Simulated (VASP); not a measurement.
# InAs (P6_3mc) in VASP: notebook, part 2 of 2

VASP 6.6.1. The steps go on from the part before.

## 4. Band structure, LDA, spin-orbit coupling, no magnetisation

POSCAR

```
InAs
1.0
    4.3113997005      0.0000000000      0.0000000000
   -2.1556998503      3.7337816665      0.0000000000
    0.0000000000      0.0000000000      7.0887855800
In As
2 2
Direct
    0.3333333333      0.6666666667      0.0005881400
    0.6666666667      0.3333333333      0.5005881400
    0.3333333333      0.6666666667      0.3749118600
    0.6666666667      0.3333333333      0.8749118600
```

INCAR.step1

```
ALGO = Normal ; EDIFF = 1E-6
ENCUT = 520 ; GGA = CA
GGA_COMPAT = F ; ISIF = 2
ISMEAR = -1 ; LASPH = T
LCHARG = T ; LNONCOLLINEAR = T
LORBIT = 11 ; LREAL = F
LSORBIT = T ; LWAVE = F
MAGMOM = 0 0 0 0 0 0 0 0 0 0 0 0 ; NBANDS = 50
NELM = 80 ; PREC = Accurate
SIGMA = 0.05
```

KPOINTS.step1

```
k-points
0
Gamma
  5 5 3
```

INCAR.step2

```
ALGO = Normal ; EDIFF = 1E-6
ENCUT = 520 ; GGA = CA
GGA_COMPAT = F ; ICHARG = 11
ISIF = 2 ; ISMEAR = 0
LASPH = T ; LCHARG = F
LNONCOLLINEAR = T ; LORBIT = 11
LREAL = F ; LSORBIT = T
LWAVE = F ; MAGMOM = 0 0 0 0 0 0 0 0 0 0 0 0
NBANDS = 50 ; NELM = 80
PREC = Accurate ; SIGMA = 0.05
```

KPOINTS.step2

```
path GMKGALHA,LM,KH
15
line-mode
reciprocal
 0.0000000000  0.0000000000  0.0000000000  G
 0.5000000000  0.0000000000  0.0000000000  M

 0.5000000000  0.0000000000  0.0000000000  M
 0.3333333333  0.3333333333  0.0000000000  K

 0.3333333333  0.3333333333  0.0000000000  K
 0.0000000000  0.0000000000  0.0000000000  G

 0.0000000000  0.0000000000  0.0000000000  G
 0.0000000000  0.0000000000  0.5000000000  A

 0.0000000000  0.0000000000  0.5000000000  A
 0.5000000000  0.0000000000  0.5000000000  L

 0.5000000000  0.0000000000  0.5000000000  L
 0.3333333333  0.3333333333  0.5000000000  H

 0.3333333333  0.3333333333  0.5000000000  H
 0.0000000000  0.0000000000  0.5000000000  A

 0.5000000000  0.0000000000  0.5000000000  L
 0.5000000000  0.0000000000  0.0000000000  M

 0.3333333333  0.3333333333  0.0000000000  K
 0.3333333333  0.3333333333  0.5000000000  H
```

Potentials or basis: VASP PAW LDA potentials, release 64 (In_d, As).

The run is started by

```
$ cat potpaw_LDA.64/In_d/POTCAR potpaw_LDA.64/As/POTCAR > POTCAR
$ cp INCAR.step1 INCAR
$ cp KPOINTS.step1 KPOINTS
$ mpirun -np 1 vasp_ncl > vasp.out
$ cp INCAR.step2 INCAR
$ cp KPOINTS.step2 KPOINTS
$ mpirun -np 1 vasp_ncl > vasp.out
```

OUTCAR:

```text
EDIFF = 1E-6
   ENCUT = 520
   GGA = CA
   ICHARG = 11
   ISIF = 2
   ISMEAR = 0
   LASPH = T
   LNONCOLLINEAR = T
   LORBIT = 11
   LREAL = F
   LSORBIT = T
   NELM = 80
   PREC = Accurate

 ion  position               nearest neighbor table
   1  0.333  0.667  0.001-   4 2.64   4 2.64   4 2.64   3 2.65
   2  0.667  0.333  0.501-   3 2.64   3 2.64   3 2.64   4 2.65
   3  0.333  0.667  0.375-   2 2.64   2 2.64   2 2.64   1 2.65
   4  0.667  0.333  0.875-   1 2.64   1 2.64   1 2.64   2 2.65

  LATTYP: Found a hexagonal cell.
 ALAT       =     4.3113997005
 C/A-ratio  =     1.6441958697

  Lattice vectors:

 A1 = (   4.3113997005,   0.0000000000,   0.0000000000)
 A2 = (  -2.1556998503,   3.7337816665,   0.0000000000)
 A3 = (   0.0000000000,   0.0000000000,   7.0887855800)

Analysis of symmetry for initial positions (statically):
=====================================================================
 Subroutine PRICEL returns:
 Original cell was already a primitive cell.

 Routine SETGRP: Setting up the symmetry group for a
 hexagonal supercell.

 Subroutine GETGRP returns: Found 12 space group operations
 (whereof  6 operations were pure point group operations)
 out of a pool of 24 trial point group operations.

The static configuration has the point symmetry C_3v.
 The point group associated with its full space group is C_6v.

Analysis of symmetry for dynamics (positions and initial velocities):
=====================================================================
 Subroutine PRICEL returns:
 Original cell was already a primitive cell.

 Routine SETGRP: Setting up the symmetry group for a
 hexagonal supercell.

 Subroutine GETGRP returns: Found 12 space group operations
[... 1419 lines left out ...]
     -0.00000      2.48919      0.00417        -0.000000      0.000000      0.255457
      2.15570      1.24459      3.54856         0.000000     -0.000000      0.255457
     -0.00000      2.48919      2.65767         0.000000      0.000000     -0.255457
      2.15570      1.24459      6.20206         0.000000     -0.000000     -0.255457
 -----------------------------------------------------------------------------------
    total drift:                               -0.000000      0.000000     -0.051070

  FREE ENERGIE OF THE ION-ELECTRON SYSTEM (eV)
  ---------------------------------------------------
  free  energy   TOTEN  =       -16.9081163665 eV

  energy  without entropy=      -16.9062981302  energy(sigma->0) =      -16.90720725

 Spin-Orbit-Coupling matrix elements

 Ion:    1  E_soc:     -0.0755786
 l=   1
     0.0000000    -0.0059287    -0.0061567
    -0.0059287     0.0000000    -0.0059287
    -0.0061567    -0.0059287     0.0000000
 l=   2
     0.0000000    -0.0013277     0.0000000    -0.0013277    -0.0052054
    -0.0013277     0.0000000    -0.0039507    -0.0013578    -0.0013277
     0.0000000    -0.0039507     0.0000000    -0.0039507     0.0000000
    -0.0013277    -0.0013578    -0.0039507     0.0000000    -0.0013277
    -0.0052054    -0.0013277     0.0000000    -0.0013277     0.0000000
 l=   3
     0.0000000     0.0000000     0.0000000     0.0000000     0.0000000     0.0000000     0.0000000
     0.0000000     0.0000000     0.0000000     0.0000000     0.0000000     0.0000000     0.0000000
     0.0000000     0.0000000     0.0000000     0.0000000     0.0000000     0.0000000     0.0000000
     0.0000000     0.0000000     0.0000000     0.0000000     0.0000000     0.0000000     0.0000000
[... 49 lines left out ...]
 l=   2
     0.0000000    -0.0000002     0.0000000    -0.0000002    -0.0000000
    -0.0000002     0.0000000    -0.0000006    -0.0000002    -0.0000002
     0.0000000    -0.0000006     0.0000000    -0.0000006     0.0000000
    -0.0000002    -0.0000002    -0.0000006     0.0000000    -0.0000002
    -0.0000000    -0.0000002     0.0000000    -0.0000002     0.0000000
 l=   3
     0.0000000     0.0000000     0.0000000     0.0000000     0.0000000     0.0000000     0.0000000
     0.0000000     0.0000000     0.0000000     0.0000000     0.0000000     0.0000000     0.0000000
     0.0000000     0.0000000     0.0000000     0.0000000     0.0000000     0.0000000     0.0000000
     0.0000000     0.0000000     0.0000000     0.0000000     0.0000000     0.0000000     0.0000000
     0.0000000     0.0000000     0.0000000     0.0000000     0.0000000     0.0000000     0.0000000
     0.0000000     0.0000000     0.0000000     0.0000000     0.0000000     0.0000000     0.0000000
     0.0000000     0.0000000     0.0000000     0.0000000     0.0000000     0.0000000     0.0000000

 total charge

# of ion       s       p       d       tot
------------------------------------------
    1        0.852   0.701   9.887  11.440
    2        0.852   0.701   9.887  11.440
    3        1.230   1.586   0.019   2.835
    4        1.230   1.586   0.019   2.835
--------------------------------------------------
tot          4.165   4.573  19.812  28.550

 magnetization (x)

# of ion       s       p       d       tot
------------------------------------------
    1        0.000  -0.000  -0.000  -0.000
    2       -0.000   0.000  -0.000   0.000
    3        0.000  -0.000   0.000  -0.000
    4       -0.000   0.000  -0.000   0.000
--------------------------------------------------
tot          0.000   0.000  -0.000   0.000

 magnetization (y)

# of ion       s       p       d       tot
------------------------------------------
    1        0.000   0.000   0.000   0.000
    2       -0.000   0.000   0.000  -0.000
    3        0.000   0.000   0.000   0.000
    4        0.000   0.000   0.000   0.000
--------------------------------------------------
tot         -0.000   0.000   0.000  -0.000

 magnetization (z)

# of ion       s       p       d       tot
------------------------------------------
    1       -0.000  -0.000  -0.000  -0.000
    2        0.000  -0.000   0.000   0.000
    3        0.000  -0.000  -0.000  -0.000
    4        0.000  -0.000   0.000  -0.000
--------------------------------------------------
tot          0.000  -0.000   0.000  -0.000
```

Wall time 15 min (1 thread of Intel Xeon Platinum 8488C (Sapphire Rapids), shared host); peak memory 1 GiB.

Caveat: the log is that of the step along the path at fixed density, whose energy, stress, charges and moments have no meaning.

## 5. The runs side by side

```tsv
level	potentials or basis	spin	k mesh	pressure (GPa)
PBEsol	VASP PAW PBE potentials, release 64 (In_d, As)	off	7 × 7 × 4	-0.6
PBE	VASP PAW PBE potentials, release 64 (In_d, As)	SOC, no magnetisation	5 × 5 × 3	2.2
LDA	VASP PAW LDA potentials, release 64 (In_d, As)	SOC, no magnetisation	5 × 5 × 3	-
```

Alike in all rows: task band structure; cell as given; cutoff (eV) 520; smearing fermi-dirac 0.05 eV.

Caveats: the PAW data sets were made with another functional, which shifts forces and pressure a little (some runs).

Absolute energies hang on the potentials; compare differences alone.
